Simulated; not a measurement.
# YRh: pressure and energy less free atoms against volume scale

Results calculated with an electronic-structure code, not measured. Periodic Kohn-Sham DFT of a crystal at fixed atoms, scaled to volume_scale times the given cell; pressure positive in compression, energy less spherical unpolarised free atoms, largest_vzz the field gradient of largest size among the nuclei.

The cell before it is scaled or strained (space group Pm-3m, No. 221):
```
cell vectors (Å)
   3.4070     0.0000     0.0000
   0.0000     3.4070     0.0000
   0.0000     0.0000     3.4070
atoms (fractions of the cell vectors)
Y   0.50000  0.50000  0.50000
Rh  0.00000  0.00000  0.00000
```

Settings of every row: method all-electron LAPW; functional PBE; relativity scalar; k mesh 11x11x11; filling fermi-dirac; smearing width 0.05 eV; basis error target 1 meV/atom; nucleus gaussian.

Atom start moment: 0 on all atoms.

```
row  volume scale  V (Å³/atom)  pressure (GPa)  energy less free atoms (eV/atom)
  1          0.96       18.983           8.033                           -6.7371
  2          0.98       19.378               ?                                 ?
  3             1       19.774           2.662                            -6.763
  4          1.02       20.169            0.37                           -6.7667
  5          1.04       20.565          -1.695                            -6.765
```

Question: what pressure and energy less free atoms should row 2 give?

Worked fit of pressure. Take u = (V_r/V)^(2/3) − 1 with V_r = 19.971 Å³ an atom, which is twice the finite (Eulerian) strain; such expansions in the strain, on which the Birch-Murnaghan equation of state is built, carry the rest volume and the bulk modulus. The shown rows have u = 0.0344, 0.00663, -0.00656, -0.01935. Least squares give pressure = 1.4891 + 173.79 × u + 477.88 × u² GPa; a straight line predicts inner rows, each left out in turn, worse (root mean square 0.21 against 0.00086 GPa). All shown rows lie on it to the printed digit. The pressure vanishes at u = -0.0088, or V = 20.24 Å³ an atom, and there the bulk modulus at fixed shape and fractions is B = −V dP/dV = (2/3)(1 + u) dP/du = 109 GPa. The withheld row has u = 0.0203, so the fit gives 1.4891 + 173.79 × (0.0203) + 477.88 × (0.0203)² = 5.214 GPa.

The calculation gave 5.207 GPa. The fit lies 0.007 GPa (0.072 % of the column's range) above it; its largest miss of a shown row is 0.000 GPa.

Worked fit of energy less free atoms. Take u = (V_r/V)^(2/3) − 1 with V_r = 19.971 Å³ an atom, which is twice the finite (Eulerian) strain; such expansions in the strain, on which the Birch-Murnaghan equation of state is built, carry the rest volume and the bulk modulus. The shown rows have u = 0.0344, 0.00663, -0.00656, -0.01935. Least squares give energy less free atoms = −6.76555 + 0.2795 × u + 15.919 × u² eV/atom; a straight line predicts inner rows, each left out in turn, worse (root mean square 0.007 against 1.2e-06 eV/atom). All shown rows lie on it to the printed digit. Its lowest point lies at u = -0.0088, or V = 20.24 Å³ an atom, and the curvature there gives the bulk modulus at fixed shape and fractions, B = (4/9)(1 + u)² E″(u)/V = 110 GPa. The withheld row has u = 0.0203, so the fit gives −6.76555 + 0.2795 × (0.0203) + 15.919 × (0.0203)² = -6.7533 eV/atom.

The calculation gave -6.7534 eV/atom. The fit lies 0.0001 eV/atom (0.34 % of the column's range) above it, one unit of the last digit.

Cost: 5 timed runs behind this (inputs of 2 atoms) took 13 to 20 s of wall time each (median 13 s), on one thread of Arm Neoverse V2. Launch command: `dft run input.yaml --threads 1 --pin off --max-ram 2048MiB --backend cpu --events-out ev --progress --plain --runs-dir out`. The hosts were shared, so the times are rough. The program was a development build.
